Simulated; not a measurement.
**A single-point run on AlN**

The system is AlN, a database entry, slightly rescaled. Wanted, at the geometry given: gap or metal, charges, bonding, and the stress on the cell.

Method: DFT, r2SCAN, no spin polarisation, plane waves, PAW.

**Measured values to compare with.**

“Structural and optical properties of self-assembled AlN nanowires grown on SiO2/Si substrates by molecular beam epitaxy”, 2024, arxiv:2402.00216 quotes, for a bulk crystal of AlN at 0 K: band gap 6.0343 eV (an exciton energy, a little under the gap).

The results are compared with them further down.

## Step 1: The cell

It takes space group P6_3mc (No. 186, hexagonal). The conventional cell has a = 3.108 Å, b = 3.108 Å, c = 4.977 Å, α = 90.00°, β = 90.00°, γ = 120.00°. Al (site symmetry 3m) is surrounded by 4 N at 1.89 to 1.90 Å. N (site symmetry 3m) is surrounded by 4 Al at 1.89 to 1.90 Å.

Symmetry-reduced, conventional setting; the input below types the cell that was run:

```cif
data_structure
_symmetry_space_group_name_H-M 'P6_3mc'
_symmetry_Int_Tables_number 186
_cell_length_a 3.1081
_cell_length_b 3.1081
_cell_length_c 4.9770
_cell_angle_alpha 90.000
_cell_angle_beta 90.000
_cell_angle_gamma 120.000
_cell_volume 41.64
loop_
_atom_site_label
_atom_site_type_symbol
_atom_site_symmetry_multiplicity
_atom_site_Wyckoff_symbol
_atom_site_fract_x
_atom_site_fract_y
_atom_site_fract_z
_atom_site_occupancy
Al1 Al 2 b 0.66667 0.33333 0.00000 1
N1 N 2 b 0.66667 0.33333 0.38200 1
```

Its first density is an earlier solution for the same cell, read from a checkpoint.

## Step 2: The calculation

Contents of input.yaml:

```yaml
crystal:
  lattice:
    - [3.10810795, 0.0, 0.0]
    - [-1.55405397, 2.69170143, 0.0]
    - [0.0, 0.0, 4.97697028]
  atoms:
    - { symbol: Al, position: [0.66667, 0.33333, 0.0] }
    - { symbol: Al, position: [0.33334, 0.66667, 0.5] }
    - { symbol: "N", position: [0.66667, 0.33333, 0.382] }
    - { symbol: "N", position: [0.33334, 0.66667, 0.882] }
  symmetry: { tolerance: 0.0003 }
kpoints:
  mp_grid: { grid: [9, 9, 5], shift: [0, 0, 0] }
  band_path:
    path:
      - [0.0, 0.0, 0.0]
      - [0.5, 0.0, 0.0]
      - [0.33333333, 0.33333333, 0.0]
      - [0.0, 0.0, 0.0]
      - [0.0, 0.0, 0.5]
      - [0.5, 0.0, 0.5]
      - [0.33333333, 0.33333333, 0.5]
      - [0.0, 0.0, 0.5]
      - [0.5, 0.0, 0.5]
      - [0.5, 0.0, 0.0]
      - [0.33333333, 0.33333333, 0.5]
    npoints: 6
magnetization:
  spin_polarized: false
scf:
  occupations: { method: fermi_dirac }
  lower_state_search: "off"
  max_iter: 200
hamiltonian:
  pseudopotentials: { kind: paw }
  xc: r2scan
basis:
  ecutwfc: 500
  fft_grid_basis: typed
output:
  forces: true
  stress: true
  eigenvalues: true
  bader: true
  populations: true
  elf: true
  write_potential: true
  volumetric_format: npy
  dos:
    e_range: [-12, 8]
    de: 0.05
    projected: { site_lists: { Al: [Al], "N": ["N"] } }
checkpoint:
  read: saved_state
```

The log of the run, shortened:

```text
Warning: the atoms were moved onto the symmetric positions of the space group found under crystal.symmetry.tolerance 3.0e-4 (fractional; no operation is sought that the atoms, as they stand in a round, miss by more than twice it, and no atom is moved by as much as it), and the run uses [...]
Warning: RAYON_NUM_THREADS=1 ignored (pool sized by the plan → 1); use --threads N
[...]
Pseudopotentials: kind: paw
Pseudopotential: Al, paw, valence charge 3, recommended cutoff 500 eV (meta_gga), Al.paw
Pseudopotential: N, paw, valence charge 5, recommended cutoff 500 eV (meta_gga), N.paw
Functional definition: r2SCAN
[...]
Crystal: 4 atoms, lattice volume = 41.638 Å³
Basis set: ecut = 500 eV, 1087 PW (Γ), exchange–correlation on 96×96×160 points (64 copies of the dense FFT grid, shifted against one another)
Bands: 12, of which v1, the nominal top of the filled ones, is band 8 counted from 1 (7 counted from 0)
Symmetry: 12 space group operations
Space group: P63mc (ITA 186), of the structure as read, at distance tolerance 1.0e-3 Å
k-points: 36 of 405 (time reversal used)
[...]
SCF iter   1: F=-1856.970042 eV  HF=-1856.964949 eV  |F-HF|=5.09e-3  |Δ(HF+E_count)|=         —  Δρ=4.80e-4  dr2=2.50e-5  dr2_τ=4.68e-3  ethr=1.81e-7  ⟨swp⟩=2.7  Hψ=4026  notcnv=0
[...]
SCF iter   5: F=-1856.970316 eV  HF=-1856.970316 eV  |F-HF|=1.13e-8  |Δ(HF+E_count)|=   5.42e-7  Δρ=3.88e-6  dr2=1.52e-9  dr2_τ=1.76e-9  ethr=6.25e-10  ⟨swp⟩=8.0  Hψ=2958  notcnv=0
[...]
NSCF: frozen V_eff on 61 k-points
SCF converged after 5 iterations
Free energy (F): -1856.970316 eV
[...]
E sigma→0 (E₀):  -1856.970316 eV
Fermi energy:    9.460862 eV
[...]
--- Forces (eV/Å), atoms counted from 1 ---
  atom   1  Al    -0.00000000     0.00000000     0.01651429
  atom   2  Al     0.00000000    -0.00000000     0.01651429
  atom   3  N      0.00000000    -0.00000000    -0.01652457
  atom   4  N     -0.00000000     0.00000000    -0.01652457
[...]
--- Stress (GPa, compression-positive) ---
       -0.156039       0.000000      -0.000000
       -0.000000      -0.156039      -0.000000
       -0.000000      -0.000000      -0.091978
  P = ⅓ Tr σ = -0.1347 GPa (-1.347 kbar)
--- Band table (eV; the first three rows and the last of 36) ---
  k-point 0: bands = ["-9.0557", "-6.9402", "0.8605", "6.0312", "6.0312", "6.6959", "6.6959", "6.9317", "11.7979", "14.4379", "18.5267", "18.9626"]
[...]
--- Löwdin populations: 4 sites ---
  site symbol       q [e]
     0     Al      1.8485
     1     Al      1.8485
     2      N      6.0810
     3      N      6.0810
  spilling = 0.008805 (of n_electrons = 16.000000)
--- Bader charges: 4 sites ---
  site symbol  charge [e]  shift [e]
     0     Al      2.4868     0.0013
     1     Al      2.4868     0.0013
     2      N     -2.4868     0.0013
     3      N     -2.4868     0.0013
  estimated error of the sums over rays = 5.1e-4 e
```

Run time: 43 s. Hardware: 1 thread, shared host; peak memory 0.43 GiB.

## Step 3: Forces on the atoms, stress on the cell

The largest force is 0.017 eV/Å.

Diagonalising the stress gives -0.16, -0.16, -0.09 GPa, so P = -0.13 GPa (positive in compression).

## Step 4: Band structure

bands.tsv at the labelled points (eV, zero at the valence-band top on the mesh):

```csv
point,band 6,band 7,band 8,band 9,band 10,band 11
Γ,-0.24,-0.24,0.00,4.87,7.51,11.60
M,-2.15,-1.77,-0.72,6.45,6.56,9.02
K,-2.53,-2.41,-2.41,5.69,9.14,10.55
Γ,-0.24,-0.24,0.00,4.87,7.51,11.60
A,-0.58,-0.58,-0.58,7.22,7.22,11.31
L,-1.51,-1.40,-1.40,5.99,5.99,10.14
H,-3.93,-0.82,-0.82,8.14,8.14,8.63
A,-0.58,-0.58,-0.58,7.22,7.22,11.31
L,-1.51,-1.40,-1.40,5.99,5.99,10.14
M,-2.15,-1.77,-0.72,6.45,6.56,9.02
H,-3.93,-0.82,-0.82,8.14,8.14,8.63
```

The same bands between the corners:

```
distance (1/Å)  band 8  band 9
          0.00    0.00    4.87
          0.39   -0.18    6.16
          0.78   -0.58    6.98
          1.17   -0.72    6.45
          1.39   -1.14    6.34
          1.62   -1.95    5.94
          1.84   -2.41    5.69
          2.29   -1.14    6.89
          2.74   -0.24    6.49
          3.19    0.00    4.87
          3.40   -0.28    5.36
          3.61   -0.41    6.35
          3.82   -0.58    7.22
          4.21   -0.84    7.67
          4.60   -1.30    6.62
          4.99   -1.40    5.99
          5.21   -1.06    6.42
          5.44   -0.88    7.34
          5.66   -0.82    8.14
          6.11   -1.10    7.28
          6.56   -0.98    7.73
          7.01   -0.58    7.22
          7.40   -0.84    7.67
          7.79   -1.30    6.62
          8.18   -1.40    5.99
          8.39   -1.11    5.63
          8.60   -0.84    5.99
          8.81   -0.72    6.45
          9.11   -1.19    6.15
          9.42   -0.94    6.74
          9.73   -0.82    8.14
```

## Step 5: Total and projected density of states

Counts of states in windows (eV from the Fermi level; tetrahedra), total and projected:

```csv
from,to,total,Al s,Al p,N s,N p
-9.0,-8.0,0.21,0.03,0.04,0.00,0.13
-8.0,-7.0,2.27,0.31,0.40,0.07,1.47
-7.0,-6.0,1.30,0.15,0.18,0.07,0.89
-6.0,-5.0,1.73,0.11,0.27,0.05,1.28
-5.0,-4.0,2.44,0.08,0.34,0.03,1.97
-4.0,-3.0,3.69,0.04,0.33,0.01,3.25
-3.0,-2.0,0.37,0.00,0.01,0.00,0.35
-2.0,-1.0,0.00,0.00,0.00,0.00,0.00
-1.0,0.0,0.00,0.00,0.00,0.00,0.00
0.0,1.0,0.00,0.00,0.00,0.00,0.00
1.0,2.0,0.00,0.00,0.00,0.00,0.00
2.0,3.0,0.01,0.00,0.00,0.00,0.00
3.0,4.0,0.75,0.05,0.40,0.12,0.07
4.0,5.0,1.92,0.10,1.01,0.32,0.24
5.0,6.0,1.14,0.08,0.56,0.16,0.18
```

On the mesh the valence top lies at -2.53 eV and the conduction bottom at 2.34 eV on this scale.

## Step 6: Charges

Gathered by element (positive charge: electrons given up): Löwdin charges also hold the electrons that the projection spills.

```csv
element,atoms,Bader charge (e),Bader volume (Å³),Löwdin charge (e)
Al,2,+2.49,3.8,+1.15
N,2,-2.49,17.0,-1.08
```

Löwdin charges rest on a small set of atomic orbitals that misses 0.9 % of the electrons, so they need not add up to the cell's charge and can differ from Bader's even in sign.

## Step 7: Real-space fields

Maps in the plane spanned by b and c at height 0.333 along a (axes of the input's cell), one cell: b runs left to right (9 points from zero), c bottom to top (15 points), 90° apart. Inside the augmentation spheres the fields are the smooth ones.

Valence density. Ten steps from '0' (0.06 e/Å³) to '9' (3.50 e/Å³), finer at the low end (step k begins (100^(k/10) - 1)/99 of the way up):
```
533579997
533579997
422468986
311356765
211235553
222222222
344320002
555530003
555542024
455432123
344321112
233221112
222222322
322345554
422467876
```

ELF. Ten even steps from '0' (0.01) to '9' (0.88):
```
822897279
822895059
611688788
400489998
100158985
122110001
566510001
888840004
888860006
777751015
566521013
244210001
111112321
311367776
711799899
```

Atoms within 0.2 Å of the plane, in fractions of b and c: Al at (0.67, 0.50), N at (0.67, 0.88).

Scans along the contacts give these minima of the density:

```csv
contact,length (Å),minimum at (fraction),density (e/Å³),ELF
Al1–N4,1.888,none clear,–,–
```

```
fraction  Al1–N4
     0.2  0.0775
     0.3   0.185
     0.4   0.399
     0.5   0.692
     0.6    1.16
     0.7    2.03
     0.8    3.19
```

(Smooth valence density in e/Å³ at fractions of each contact.)

## Step 8: Results

| quantity | value |
| --- | --- |
| largest force | 0.017 eV/Å on N |
| pressure | -0.1 GPa |
| formation energy (elements from separate runs) | -1.63 eV/atom |
| gap (mesh and path) | 4.87 eV, direct |
| Bader charges | Al +2.49, N -2.49 e |

In words: There is a gap of 4.87 eV, direct at the points sampled. A semilocal functional usually gives too small a gap. Set against separate runs on the elements (Al fcc, N2 molecule), it forms at -1.63 eV per atom, a bound cell by that test. The cell is close to its equilibrium volume (-0.1 GPa). The atoms are nearly at rest.

A measured gap of AlN is 6.0343 eV (an exciton energy, a little under the gap; 0 K; quoted in “Structural and optical properties of self-assembled AlN nanowires grown on SiO2/Si substrates by molecular beam epitaxy”, 2024, arxiv:2402.00216); the calculated 4.87 eV misses it by -19.4 %. 2 values of this kind are on record (6.034 to 6.0343 eV); this one was drawn at random. The calculation is for zero temperature, without spin-orbit coupling, at a pressure of -0.1 GPa, and reads a Kohn-Sham gap on the points sampled.
